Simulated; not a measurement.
Trial inputs on Ge

All trials start from this input:

```yaml
crystal:
  lattice:
    - [1.488052925, -2.59468961, 0.0]
    - [1.488052925, 2.59468961, 0.0]
    - [0.0, 0.0, 4.72759579]
  atoms:
    - { symbol: Ge, position: [0.66655337, 0.33344663, 0.25] }
    - { symbol: Ge, position: [0.33344663, 0.66655337, 0.75] }
basis:
  ecutwfc: 420
kpoints:
  mp_grid: { grid: [6, 6, 4] }
hamiltonian:
  xc: pbe
scf:
  occupations: { method: gaussian, width: 0.1 }
output:
  forces: true
  stress: true
  eigenvalues: true
```

Command:

```bash
dft run input.yaml --threads 1 --pin off --max-ram 1331MiB --backend cpu --events-out ev --progress --plain --runs-dir out
```

The run converges in 6 SCF iterations on 39 irreducible k-points: pressure 3.20 GPa, no gap.

Settings here are deliberately varied, not converged. Each trial's input is given as a difference from the reference's; energies are extrapolated to zero smearing where there is one, and pressure is positive in compression. Charged cells sit in a uniform background, and their pressures hang on that convention.

Trial 1 (origin moved):

```diff
 crystal:
   atoms:
-    - { symbol: Ge, position: [0.66655337, 0.33344663, 0.25] }
-    - { symbol: Ge, position: [0.33344663, 0.66655337, 0.75] }
+    - { symbol: Ge, position: [1.56855337, 0.88044663, 1.01] }
+    - { symbol: Ge, position: [1.23544663, 1.21355337, 1.51] }
 basis:
-  ecutwfc: 420
+  ecutwfc: "29 Ry"
+  ecutrho_ratio: 4
+  xc_grid: 1
 kpoints:
-  mp_grid: { grid: [6, 6, 4] }
+  mp_grid: { kspacing: 1.0 }
 hamiltonian:
-  xc: pbe
+  xc: pbesol
+  dispersion: none
 scf:
+  max_iter: 80
+  convergence: { dr2_threshold: "1e-6 eV" }
+relax:
+  adjacent_minimum: "off"
+  f_tol: 0.007
+  max_steps: 30
+  cell: { fix: [shape] }
```

How does this run end?

The relaxation ends after 7 steps and 42 SCF iterations, 18.4 meV per atom in free energy under its start, at 17.25 Å³/atom: pressure -0.04 GPa, largest force 0.004 eV/Å, no gap. It warns that the cutoff lies under the recommended one, 420 eV for these potentials; that the SCF threshold is loose for the forces; that the SCF threshold is loose for the stress.

Trial 2:

```diff
 basis:
-  ecutwfc: 420
+  ecutwfc: "18 Ha"
 scf:
+  eigensolver: { kind: davidson, full_accuracy: true }
+  max_iter: 90
```

How does this run end?

The run converges in 6 SCF iterations on 39 irreducible k-points: energy 0.94 meV per atom below the reference, pressure 3.20 GPa, no gap.

Trial 3:

```diff
 basis:
-  ecutwfc: 420
+  ecutwfc: "15 Ha"
 kpoints:
-  mp_grid: { grid: [6, 6, 4] }
+  mp_grid: { grid: [5, 7, 4] }
 scf:
-  occupations: { method: gaussian, width: 0.1 }
+  occupations: { method: tetrahedron }
+accuracy: low
```

What does the program give?

The run converges in 5 SCF iterations on 54 irreducible k-points: energy 7.52 meV per atom below the reference, pressure 4.66 GPa, largest force 0.048 eV/Å, no gap. It warns that the printed bands weren't solved further after the SCF; that the cutoff lies under the recommended one, 420 eV for these potentials; that the mesh lowers the symmetry; that forces and stress under tetrahedra may miss the energy's slope.

Trial 4:

```diff
-basis:
-  ecutwfc: 420
+basis: {}
 kpoints:
-  mp_grid: { grid: [6, 6, 4] }
+  mp_grid: { kspacing: 1.0 }
 hamiltonian:
-  xc: pbe
+  xc: revpbe
 scf:
+  convergence: { dr2_threshold: "1e-11 eV" }
+accuracy: low
```

How does this run end?

The run converges in 8 SCF iterations on 8 irreducible k-points: pressure 0.18 GPa, largest force 0.036 eV/Å, no gap. Forces of revPBE on these PAW sets can be off by 10 %.

Trial 5:

```diff
 hamiltonian:
-  xc: pbe
+  xc: lda
 scf:
+  self_checks: high
```

What happens?

The run converges in 6 SCF iterations on 39 irreducible k-points: pressure -2.33 GPa, no gap.

Trial 6:

```diff
+total_charge: -0.5
 basis:
-  ecutwfc: 420
+  ecutwfc: "16 Ry"
+  xc_grid: 1
 scf:
-  occupations: { method: gaussian, width: 0.1 }
+  occupations: { method: fermi_dirac, width: "600 K" }
+  mixing: { beta: 0.64, ndim: 6, preconditioner: none }
+  max_iter: 87
```

What happens?

The run converges in 6 SCF iterations on 39 irreducible k-points: pressure 5.44 GPa (with the neutralising background of the charged cell) (unreliable at so low a cutoff), largest force 0.016 eV/Å (unreliable too), no gap. It warns that the cutoff lies under the recommended one, 420 eV for these potentials.

Trial 7:

```diff
-basis:
-  ecutwfc: 420
+basis: {}
+relax:
+  adjacent_minimum: "off"
+  f_tol: 0.009
+  max_steps: 5
+  cell: {}
```

What does the program give?

The run stops unconverged after 30 SCF iterations:

```text
Error: variable-cell relaxation did not converge after 5 steps: max|allowed force component| = 3.88e-3 eV/Å (threshold 9.0e-3), largest principal stress residual = 1.02e-1 GPa on the free part of the cell (threshold 5.0e-2). Raise `relax.max_steps` over both its present limit and 5 …
```

Next try, with these keys changed back:

```diff
-relax:
-  adjacent_minimum: "off"
-  f_tol: 0.009
-  max_steps: 5
-  cell: {}
```

The run converges in 6 SCF iterations on 39 irreducible k-points: the reference's energy to 0.01 meV per atom, pressure 3.20 GPa, no gap.

Trial 8:

```diff
 basis:
+  ecutrho_ratio: 12
 hamiltonian:
-  xc: pbe
+  xc: pbesol
+  dispersion: d3bj
```

What does the program give?

The run converges in 6 SCF iterations on 39 irreducible k-points: pressure -3.67 GPa, no gap.

Timing: 10 timed runs behind this (inputs of 2 atoms; 1 unconverged or failed) lasted 1.7 to 22 s of wall time each (median 4.3 s), on one thread (processor not recorded). Of these: revPBE single point, 2.3 s; PBE single point (5 runs), 1.7 to 6.5 s each; LDA single point, 3.8 s; PBEsol+D3(BJ) single point, 4.7 s; PBEsol cell relaxation, 11 s. The times give a sense of scale, and aren't a controlled comparison. The program was a development build.
